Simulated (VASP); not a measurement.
# BN (F-43m) in VASP: further runs

The runs below take BN through single point, with PBE.

All numbers are computed with VASP 6.6.1; they aren't measurements. Logs are shortened: lines on timing, memory, paths and dates and some standing lists are left out, and cuts for length are marked.

**The experiment to reproduce.**

A printed reference work, monograph reports, for a bulk crystal of BN at 300 K: band gap 6.4 eV (indirect).

The results are compared with them further down.

### 1 The cell of the first run

Symmetry: F-43m, No. 216, cubic system. The conventional cell has a = 3.625 Å, b = 3.625 Å, c = 3.625 Å, α = 90.00°, β = 90.00°, γ = 90.00°. Within 2.1 Å of B (site symmetry -43m) lie 4 N at 1.57 Å. N (site symmetry -43m) has 4 B at 1.57 Å within 2.1 Å.

### 2 Single point, PBE

INCAR

```
SYSTEM = BN
  PREC = Accurate
  ENCUT = 520
  EDIFF = 1E-7
  ISMEAR = 0
  SIGMA = 0.02
  LREAL = .FALSE.
  LASPH = .TRUE.
  NELM = 80
  ALGO = Normal
  ISIF = 2
  LWAVE = .FALSE.
  LCHARG = .FALSE.
  GGA = PE
  NBANDS = 11
```

KPOINTS

```
regular mesh
0
G
  12 12 12
  0 0 0
```

POSCAR

```
BN
1.0
    0.0000000000      1.8123266322      1.8123266322
    1.8123266322      0.0000000000      1.8123266322
    1.8123266322      1.8123266322      0.0000000000
B N
1 1
Direct
    0.0000000000      0.0000000000      0.0000000000
    0.7500000000      0.7500000000      0.7500000000
```

Potentials or basis: VASP PAW PBE potentials, release 64 (B, N).

Started as:

```console
> cat potpaw_PBE.64/B/POTCAR potpaw_PBE.64/N/POTCAR > POTCAR
> mpirun -np 1 vasp_std > vasp.out
```

OUTCAR:

```text
SYSTEM = BN
   PREC = Accurate
   ENCUT = 520
   EDIFF = 1E-7
   ISMEAR = 0
   LREAL = .FALSE.
   LASPH = .TRUE.
   NELM = 80
   ISIF = 2
   GGA = PE

 ion  position               nearest neighbor table
   1  0.000  0.000  0.000-   2 1.57   2 1.57   2 1.57   2 1.57
   2  0.750  0.750  0.750-   1 1.57   1 1.57   1 1.57   1 1.57

  LATTYP: Found a face centered cubic cell.
 ALAT       =     3.6246532644

  Lattice vectors:

 A1 = (   0.0000000000,   1.8123266322,   1.8123266322)
 A2 = (   1.8123266322,   0.0000000000,   1.8123266322)
 A3 = (   1.8123266322,   1.8123266322,   0.0000000000)

Analysis of symmetry for initial positions (statically):
=====================================================================
 Subroutine PRICEL returns:
 Original cell was already a primitive cell.

 Routine SETGRP: Setting up the symmetry group for a
 face centered cubic supercell.

 Subroutine GETGRP returns: Found 24 space group operations
 (whereof 24 operations were pure point group operations)
 out of a pool of 48 trial point group operations.

The static configuration has the point symmetry T_d .

Analysis of symmetry for dynamics (positions and initial velocities):
=====================================================================
 Subroutine PRICEL returns:
 Original cell was already a primitive cell.

 Routine SETGRP: Setting up the symmetry group for a
 face centered cubic supercell.

 Subroutine GETGRP returns: Found 24 space group operations
 (whereof 24 operations were pure point group operations)
 out of a pool of 48 trial point group operations.

The dynamic configuration has the point symmetry T_d .

 Subroutine INISYM returns: Found 24 space group operations
 (whereof 24 operations are pure point group operations),
 and found     1 'primitive' translations

----------------------------------------------------------------------------------------

                                     Primitive cell

  volume of cell :      11.9053

  direct lattice vectors                    reciprocal lattice vectors
     0.000000000  1.812326632  1.812326632    -0.275888458  0.275888458  0.275888458
     1.812326632  0.000000000  1.812326632     0.275888458 -0.275888458  0.275888458
     1.812326632  1.812326632  0.000000000     0.275888458  0.275888458 -0.275888458

  length of vectors
     2.563016903  2.563016903  2.563016903     0.477852827  0.477852827  0.477852827

  position of ions in fractional coordinates (direct lattice)
     0.000000000  0.000000000  0.000000000
     0.750000000  0.750000000  0.750000000

  ion indices of the primitive-cell ions
   primitive index   ion index
                 1           1
                 2           2

----------------------------------------------------------------------------------------

 KPOINTS: regular mesh

Automatic generation of k-mesh.
 Grid dimensions read from file:
 generate k-points for:   12   12   12

 Generating k-lattice:

  Cartesian coordinates                     Fractional coordinates (reciprocal lattice)
    -0.022990705  0.022990705  0.022990705     0.083333333  0.000000000  0.000000000
     0.022990705 -0.022990705  0.022990705     0.000000000  0.083333333  0.000000000
     0.022990705  0.022990705 -0.022990705     0.000000000  0.000000000  0.083333333

  Length of vectors
     0.039821069  0.039821069  0.039821069

  Shift w.r.t. Gamma in fractional coordinates (k-lattice)
     0.000000000  0.000000000  0.000000000

 Subroutine IBZKPT returns following result:
 ===========================================

 Found     72 irreducible k-points:

 Following reciprocal coordinates:
            Coordinates               Weight
  0.000000  0.000000  0.000000      1.000000
  0.083333  0.000000  0.000000      8.000000
  0.166667  0.000000  0.000000      8.000000
  0.250000  0.000000  0.000000      8.000000
  0.333333  0.000000  0.000000      8.000000
  0.416667  0.000000  0.000000      8.000000
[... 16 lines left out ...]
  0.500000  0.166667  0.000000     24.000000
 -0.416667  0.166667  0.000000     24.000000
 [... further k-points ...]
   k-points           NKPTS =     72   k-points in BZ     NKDIM =     72   number of bands    NBANDS=     11
   number of dos      NEDOS =    301   number of ions     NIONS =      2
   total plane-waves  NPLWV =   8000
   dimension x,y,z NGX =    20 NGY =   20 NGZ =   20
   dimension x,y,z NGXF=    40 NGYF=   40 NGZF=   40
   ions per type =               1   1
   NGX,Y,Z   is equivalent  to a cutoff of  12.97, 12.97, 12.97 a.u.
   NGXF,Y,Z  is equivalent  to a cutoff of  25.95, 25.95, 25.95 a.u.
 SYSTEM =  BN
   PREC   = accura    normal or accurate (medium, high low for compatibility)
   ISTART =      0    job   : 0-new  1-cont  2-samecut
   ICHARG =      2    charge: 1-file 2-atom 10-const
   ISPIN  =      1    spin polarized calculation?
   LNONCOLLINEAR =      F non collinear calculations
   LSORBIT =      F    spin-orbit coupling
   LASPH  =      T    aspherical Exc in radial PAW
   ENCUT  =  520.0 eV  38.22 Ry    6.18 a.u.   4.77  4.77  4.77*2*pi/ulx,y,z
   NELM   =     80;   NELMIN=  2; NELMDL= -5     # of ELM steps
   EDIFF  = 0.1E-06   stopping-criterion for ELM
   LREAL  =      F    real-space projection
   EDIFFG = 0.1E-05   stopping-criterion for IOM
   NSW    =      0    number of steps for IOM
   IBRION =     -1    ionic relax: 0-MD 1-quasi-New 2-CG
   NFREE  =      0    steps in history (QN), initial steepest desc. (CG)
   ISIF   =      2    stress and relaxation
   ISYM   =      2    0-nonsym 1-usesym 2-fastsym
   POTIM  = 0.5000    time-step for ionic-motion
   TEBEG  =    0.0;   TEEND  =   0.0 temperature during run
   PSTRESS=    0.0 pullay stress
   NELECT =       8.0000    total number of electrons
   NUPDOWN=      -1.0000    fix difference up-down
   EMIN   =  10.00;   EMAX   =-10.00  energy-range for DOS
   EFERMI =   0.00;   METHOD = LEGACY
   ISMEAR =     0;   SIGMA  =   0.02  broadening in eV -4-tet -1-fermi 0-gaus
   EFERMI_NEDOS =   21; number of points for ismear=-14 and -15
   IALGO  =     38    algorithm
   IMIX   =      4    mixing-type and parameters
     AMIX     =   0.40;   BMIX     =  1.00
     AMIX_MAG =   1.60;   BMIX_MAG =  1.00
  volume/ion in A,a.u.               =       5.95        40.17
  Fermi-wavevector in a.u.,A,eV,Ry     =   1.433920  2.709717 27.975313  2.056128
  Thomas-Fermi vector in A             =   2.553386
   LORBIT       =      0    0 simple, 1 ext, 2 COOP (PROOUT), +10 PAW based schemes
   GGA     = PE    functional components
   LHFCALC =     F    Hartree Fock is set to
   AEXX    =    0.0000 exact exchange contribution
   IVDW    =     0    specifies the selected vdW correction
   LEPSILON=     F    determine dielectric tensor
   LRPA    =     F    only Hartree local field effects (RPA)
 non-spin polarized calculation
 Gauss-broadening in eV      SIGMA  =   0.02
  energy-cutoff  :      520.00
  volume of cell :       11.91
 maximum number of plane-waves:       332
   NGX =  9   NGY =  9   NGZ =  9

 number of electron       7.9999999 magnetization

 Free energy of the ion-electron system (eV)
  ---------------------------------------------------
  ext. energy  EPLUGINS =         0.00000000
  ---------------------------------------------------
  free energy    TOTEN  =       -17.45101207 eV

  energy without entropy =      -17.45101207  energy(sigma->0) =      -17.45101207

 E-fermi :   7.4066     XC(G=0): -12.7826

 val. band max:        7.3047080507   @ k =   0.0000   0.0000   0.0000
 cond. band min:      11.7555549350   @ k =   0.5000   0.5000   0.0000
 fundamental gap:      4.4508468844
 Fermi energy:         7.4065592971

 k-point     1 :       0.0000    0.0000    0.0000
  band No.  band energies     occupation
      1     -12.8353      2.00000
      2       7.3047      2.00000
      3       7.3047      2.00000
      4       7.3047      2.00000
      5      16.0865      0.00000
      6      16.0865      0.00000
      7      16.0865      0.00000
      8      17.5242      0.00000
      9      31.9070      0.00000
     10      34.9758      0.00000
     11      34.9758      0.00000

 k-point     2 :       0.0833    0.0000    0.0000
  band No.  band energies     occupation
      1     -12.6673      2.00000
      2       6.3971      2.00000
      3       7.1256      2.00000
      4       7.1256      2.00000
      5      16.2844      0.00000
      6      16.3582      0.00000
      7      16.3582      0.00000
      8      18.0940      0.00000
      9      31.7208      0.00000
     10      32.7800      0.00000
     11      32.7800      0.00000

 k-point     3 :       0.1667    0.0000    0.0000
  band No.  band energies     occupation
      1     -12.1698      2.00000
      2       4.3093      2.00000
      3       6.6896      2.00000
      4       6.6896      2.00000
      5      16.5801      0.00000
      6      16.9901      0.00000
      7      16.9901      0.00000
      8      19.4304      0.00000
      9      31.1953      0.00000
     10      31.2336      0.00000
     11      31.2336      0.00000

 k-point     4 :       0.2500    0.0000    0.0000
  band No.  band energies     occupation
      1     -11.3664      2.00000
      2       1.8582      2.00000
      3       6.1860      2.00000
      4       6.1860      2.00000
      5      16.8674      0.00000
      6      17.5951      0.00000
      7      17.5951      0.00000
      8      20.7702      0.00000
      9      30.6534      0.00000
     10      30.8292      0.00000
     11      30.8292      0.00000
[... 239 lines left out ...]
 k-point    22 :       0.4167    0.1667    0.0000
  band No.  band energies     occupation
      1      -9.4326      2.00000
      2      -0.8189      2.00000
      3       4.1891      2.00000
      4       4.3742      2.00000
      5      15.7709      0.00000
      6      19.6285      0.00000
      7      20.1199      0.00000
      8      20.9885      0.00000
      9      27.5992      0.00000
     10      33.3823      0.00000
     11      35.5964      0.00000

 k-point    23 :       0.5000    0.1667    0.0000
  band No.  band energies     occupation
      1      -8.4775      2.00000
      2      -2.3588      2.00000
      3       3.6074      2.00000
      4       4.4461      2.00000
      5      16.1267      0.00000
      6      19.5587      0.00000
      7      19.8800      0.00000
      8      22.2821      0.00000
      9      27.9735      0.00000
     10      33.5545      0.00000
     11      34.8008      0.00000

 k-point    24 :      -0.4167    0.1667    0.0000
  band No.  band energies     occupation
      1      -8.2954      2.00000
      2      -2.6237      2.00000
      3       3.2085      2.00000
      4       4.7583      2.00000
      5      16.5774      0.00000
      6      19.4116      0.00000
      7      19.4875      0.00000
      8      22.8914      0.00000
      9      28.2603      0.00000
     10      32.5569      0.00000
     11      33.8251      0.00000

 [... further k-points ...]

------------------------ aborting loop because EDIFF is reached ----------------------------------------

  FORCE on cell =-STRESS in cart. coord.  units (eV):
  Direction    XX          YY          ZZ          XY          YZ          ZX
  --------------------------------------------------------------------------------------
  -------------------------------------------------------------------------------------
  Total        0.0184335      0.0184335      0.0184335      0.0000000      0.0000000     -0.0000000
  in kB        2.4807288      2.4807288      2.4807288      0.0000000      0.0000000     -0.0000000
  external PRESSURE =       2.4807288 kB  Pullay stress =       0.0000000 kB

 VOLUME and BASIS-vectors are now :
 -----------------------------------------------------------------------------
  energy-cutoff  :      520.00
  volume of cell :       11.91
      direct lattice vectors                 reciprocal lattice vectors
     0.000000000  1.812326632  1.812326632    -0.275888458  0.275888458  0.275888458
     1.812326632  0.000000000  1.812326632     0.275888458 -0.275888458  0.275888458
     1.812326632  1.812326632  0.000000000     0.275888458  0.275888458 -0.275888458

 POSITION                                       TOTAL-FORCE (eV/Angst)
 -----------------------------------------------------------------------------------
      0.00000      0.00000      0.00000         0.000000      0.000000      0.000000
      2.71849      2.71849      2.71849        -0.000000     -0.000000     -0.000000
 -----------------------------------------------------------------------------------
    total drift:                               -0.000000     -0.000000     -0.000000

  FREE ENERGIE OF THE ION-ELECTRON SYSTEM (eV)
  ---------------------------------------------------
  free  energy   TOTEN  =       -17.4510120729 eV

  energy  without entropy=      -17.4510120729  energy(sigma->0) =      -17.45101207
```

Wall time 10 s (1 thread of AMD EPYC 7R13 (Zen 3), shared host); peak memory 0.09 GiB.

What came out:

- Free energy: -17.4510 eV
- Pressure: 0.2 GPa
- Band gap on the k mesh: 4.45 eV, indirect (least direct gap 8.78 eV)

(Part 1 of 2 ends here.)
